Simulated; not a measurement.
## HfCuSi2: competing structures

Level of theory: DFT PBE, scalar-relativistic, plane waves, PAW. All cells share a 420 eV cutoff and Γ-centred k meshes spaced at most 0.3 Å⁻¹ (0.19 for metals, 2π included).

Temperature and zero-point effects are left out. Only the structures computed here compete, so a lower one can exist. The k mesh leaves about 4 meV/atom of noise in metals. Spin–orbit coupling is left out. No run is spin-polarised.

```tsv
#	started from	space group	atoms	V (Å³/atom)	ΔE (meV/atom)	gap on mesh (eV)
1	database cell	P4/nmm (No. 129)	8	15.3	0	0.00
2	sites of a reported LiRhO2 cell	R-3m (No. 166)	4	15.4	294	0.00
3	sites of a reported KAlO2 cell	Fd-3m (No. 227)	8	51.6	2520	0.00
```

The lowest structure: Space group P4/nmm (No. 129), tetragonal, a = 3.691 Å, c = 8.990 Å. Hf has 8 Si at 2.74–2.80 Å and 4 Cu at 3.02 Å; Si on Wyckoff site b (2 atoms of the primitive cell) has 4 Si at 2.61 Å and 4 Hf at 2.80 Å; Si on Wyckoff site c (2 atoms of the primitive cell) has 4 Cu at 2.42 Å and 4 Hf at 2.74 Å; Cu is coordinated by 4 Si at 2.42 Å, 4 Cu at 2.61 Å and 4 Hf at 3.02 Å. Its energy against the elements is -0.47 eV/atom. Energies over the elements count from the lowest elemental structures computed at the same level, with no empirical corrections.

```xyz
8
Lattice="3.6906 0.0000 0.0000 0.0000 3.6906 0.0000 0.0000 0.0000 8.9899" Properties=species:S:1:pos:R:3 pbc="T T T"
Hf    0.0000    1.8453    2.3944
Hf    1.8453    0.0000    6.5955
Si    1.8453    1.8453    4.4950
Si    0.0000    0.0000    4.4950
Si    1.8453    0.0000    1.5649
Si    0.0000    1.8453    7.4250
Cu    0.0000    0.0000    0.0000
Cu    1.8453    1.8453    0.0000
```

The second: Space group R-3m (No. 166), trigonal, a = 4.006 Å, c = 13.327 Å. Hf has 8 Si at 2.78–2.90 Å and 6 Cu at 3.21 Å; Si is coordinated by 3 Cu at 2.41 Å, 3 Si at 2.68 Å and 4 Hf at 2.78–2.90 Å; Cu has 6 Si at 2.41 Å.

Run times: 9 of the runs behind this took 1.4 s to 4.1 min of wall time each (median 14 s), on 1 to 8 threads of various AMD EPYC, Arm Neoverse and Intel Xeon processors (where recorded). Launch command of the longest: `dft run input.yaml --threads 1 --pin off --max-ram 2560MiB --backend cpu --events-out ev --progress --plain --runs-dir out`. Some hosts were shared with other jobs. The program was a development build.
